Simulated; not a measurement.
## EuCd2Sb2

Level of theory: DFT, r²SCAN, scalar-relativistic, collinear spin; plane waves to 500 eV with PAW datasets, 8×8×4 k-mesh, Gaussian smearing of 0.05 eV; PAW files: the program's generated set soft_2.

```cif
data_structure
_symmetry_space_group_name_H-M 'P 1'
_symmetry_Int_Tables_number 1
_cell_length_a 4.7430
_cell_length_b 4.7430
_cell_length_c 7.6834
_cell_angle_alpha 90.000
_cell_angle_beta 90.000
_cell_angle_gamma 120.000
_cell_volume 149.69
loop_
_atom_site_label
_atom_site_type_symbol
_atom_site_fract_x
_atom_site_fract_y
_atom_site_fract_z
_atom_site_occupancy
Cd1 Cd 0.66667 0.33333 0.36550 1
Cd2 Cd 0.33333 0.66667 0.63450 1
Eu1 Eu 0.00000 0.00000 0.00000 1
Sb1 Sb 0.66667 0.33333 0.75424 1
Sb2 Sb 0.33333 0.66667 0.24576 1
```

The chain of runs began from a structure of the Materials Project database, expanded in volume; all values here are this work's own. Such entries can be computed or ordered models and not known phases.

Magnetic state: ferromagnetic, site spin moments Eu 6.91 μB.

Cell and atoms are those of this level's equilibrium.

Path: Γ–M–K–Γ–A–L–H–A | L–M | H–K, with Γ = (0.000, 0.000, 0.000), M = (0.500, 0.000, 0.000), K = (0.333, 0.333, 0.000), A = (0.000, 0.000, 0.500), L = (0.500, 0.000, 0.500), H = (0.333, 0.333, 0.500) in reciprocal vectors of the calculation's cell.

Question: Is it a metal or an insulator, and if it has a gap, where are the band edges on this path?

Answer: A metal: bands cross the Fermi level.

Bands as a text map, energy in eV from the Fermi level (dashes), each leg drawn with the same width, + spin up, o spin down, # both:
```
  4.86 |+  + +   o###   o o  +o     + o #++++++ o##+# ooo+++    #  ##ooo+  
  4.57 |  o  o#+####    ## #  +o     #++  oooo +#o  ## ## ooooooo#+   ++   
  4.29 |  +oooo####oo  o#o#    +#ooo#+   o  oooo+++o o+  #   oooo##+++     
  4.00 | o +# +ooo  ooo  #oo#   o+##oo #      o+oo   +o#+o      o#o  oooooo
  3.71 | ##o++#++++  o    #+o ##+   ##o o+   o+o#### + oo#    o#+++## ooo  
  3.43 |#+ #+o+++#+++ o#++ o+#    o# o#o#o###+++  o##o# # ####++#++oo#+  oo
  3.14 |ooo o++ ++oo##+ooo ooooooo#  # o +   ++ #####+o##     +#+  ##++++++
  2.86 | o##++    +   ++ #o#o   ++ ++ ##+++++  #o+ + #+  +++++o      o   ++
  2.57 |++o+#oo    +++ ###+o#+++ o+  + +       +++++oo ##    o+ oo ++ o    
  2.29 |oo+#++#oooooooo##+#+ooooo#oooo#o#o    o#    + #ooo  o+ o+oo  ++oooo
  2.00 |o#o+ o++++++#### #+o#ooo+    +++o+#####      +o++ ##+ #+o++   o#+##
  1.71 |+++o#+     o +++o #+ +++++++++#o+o  o+ooooo oo+# +   # o+  ooo++ ++
  1.43 |++o+       +    +ooo+++ ooo++# +o+oo #++##+oo+  #+oo#o#+   +++     
  1.14 | o+       #      +++o  #+++oo   #####ooo++ ++ooo o##++             
  0.86 |o+ #o    o         #+o#       o#+oooo ++     +++  ooo              
  0.57 |+ # +o  o+           +        +  +++++          # +++ooo           
  0.29 |+#   +oo+           #+       #                       +++ooo        
  0.00 |#++---++-----------++########--------------------#------+++--------
 -0.29 |+++++++++++++++++++++++++++++++++++++++++++++++++++++++++++++++++++
 -0.57 |oo                 oooooo                                          
 -0.86 |+#o                +++##+oo                                        
 -1.14 |+++o              #oo+++ ++#ooo                 oo                 
 -1.43 |   +o            # ++   # oo##+##oo##oo        o####o              
 -1.71 |o o +#oo        o #  oooo#+++## o#++##+#o  ooo###++++##oooo        
 -2.00 |+##o #++###o   o+o ##++++ o   ##+    +o +##++###+    +#++++#o      
 -2.29 | # +#o#    +###+#+o+#     +ooo++#     +##+ ####+oo     #o   +##oo##
 -2.57 |   # +########o#  +        +++  +#ooooo     #o  ++o  o#####   o###o
 -2.86 |  #      #oo#++# ##           #   +###+#o  o + o  ####oo    o#+   +
        Γ      M      K      Γ      A      L      H      AL       MH      K
```

Formal charges Cd²⁺, Eu²⁺, Sb³⁻ leave Eu²⁺ with an open 4f⁷ shell. The run still finds no gap: within 0.1 eV of the Fermi level the projected states are 56 % Eu 4f, 23 % Sb 5p, 12 % Cd 5s.

Run time: 89 s on 4 threads of Arm Neoverse V2, on a shared host, peak memory 1.9 GiB.

Semilocal functionals without a Hubbard U often give a metal, as here, for f-electron compounds that are insulators. For elements this heavy, spin–orbit coupling would shift levels and gaps; it isn't included here. The run wasn't fully tested for a lower electronic state. Site moments are of spin, integrated over atomic spheres. No antiparallel order was tried.
